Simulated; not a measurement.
Level of theory: DFT, PBE, PAW with the program's default frozen-core files, scalar-relativistic.

Each compound is held at the geometry listed; prototypes and MP cells needn't be known phases (conventional cell, sites, settings):

AgSbTe2: R-3m, a = 4.29 Å, b = 4.29 Å, c = 21.02 Å, α = 90.00°, β = 90.00°, γ = 120.00°; Ag 3b (0.333 0.667 0.167), Sb 3a (0.000 0.000 0.000), Te 6c (0.000 0.000 0.250); COD 4111784, measured, may be off; 11×11×11 k mesh, smearing 0.03 eV, no spin
TiSb: F-43m, a = 6.26 Å, b = 6.26 Å, c = 6.26 Å, α = 90.00°, β = 90.00°, γ = 90.00°; Ti 4a (0.000 0.000 0.000), Sb 4d (0.250 0.250 0.750); zincblende type, relaxed by us; 9×9×9 k mesh, smearing 0.05 eV, no spin
VSb2: I4/mcm, a = 6.55 Å, b = 6.55 Å, c = 5.64 Å, α = 90.00°, β = 90.00°, γ = 90.00°; V 4a (0.000 0.000 0.250), Sb 8h (0.156 0.656 0.000); COD 8100157, measured; 7×7×7 k mesh, smearing 0.05 eV, cell moment 0.4 μB from parallel starts
SbRh: F-43m, a = 5.90 Å, b = 5.90 Å, c = 5.90 Å, α = 90.00°, β = 90.00°, γ = 90.00°; Rh 4a (0.000 0.000 0.000), Sb 4d (0.250 0.250 0.750); zincblende type, relaxed by us; 11×11×11 k mesh, smearing 0.08 eV, no spin
BiSb: F-43m, a = 7.14 Å, b = 7.14 Å, c = 7.14 Å, α = 90.00°, β = 90.00°, γ = 90.00°; Sb 4a (0.000 0.000 0.000), Bi 4d (0.250 0.250 0.750); zincblende type, relaxed by us; 10×10×10 k mesh, smearing 0.08 eV, no spin
SbAs: F-43m, a = 6.55 Å, b = 6.55 Å, c = 6.55 Å, α = 90.00°, β = 90.00°, γ = 90.00°; As 4a (0.000 0.000 0.000), Sb 4d (0.250 0.250 0.750); zincblende type, relaxed by us; 9×9×9 k mesh, smearing 0.05 eV, no spin

Semilocal functionals give too small gaps and can close them; gaps under 0.4 eV may also close off the mesh.

No spin–orbit coupling, which matters for the heavy atoms here.

The table gives the Bader charge on Sb.

```json
{"compound": "AgSbTe2 (R-3m)", "charge": "+0.56 e", "gap": "none"}
{"compound": "TiSb (F-43m)", "charge": "-1.22 e", "gap": "none"}
{"compound": "VSb2 (I4/mcm)", "charge": "?", "gap": "none"}
{"compound": "SbRh (F-43m)", "charge": "?", "gap": "none"}
{"compound": "BiSb (F-43m)", "charge": "-0.23 e", "gap": "none"}
{"compound": "SbAs (F-43m)", "charge": "+0.32 e", "gap": "none"}
```

Fill in "charge" for the row "VSb2 (I4/mcm)".

-0.35 e.

Give the missing entry: row "SbRh (F-43m)", column "charge".

+0.52 e.

Timing: 6 timed runs behind this (inputs of 2 to 6 atoms) took 15 to 67 s of wall time each (median 34 s), on 1 to 2 threads (processor not recorded). The program was a development build.
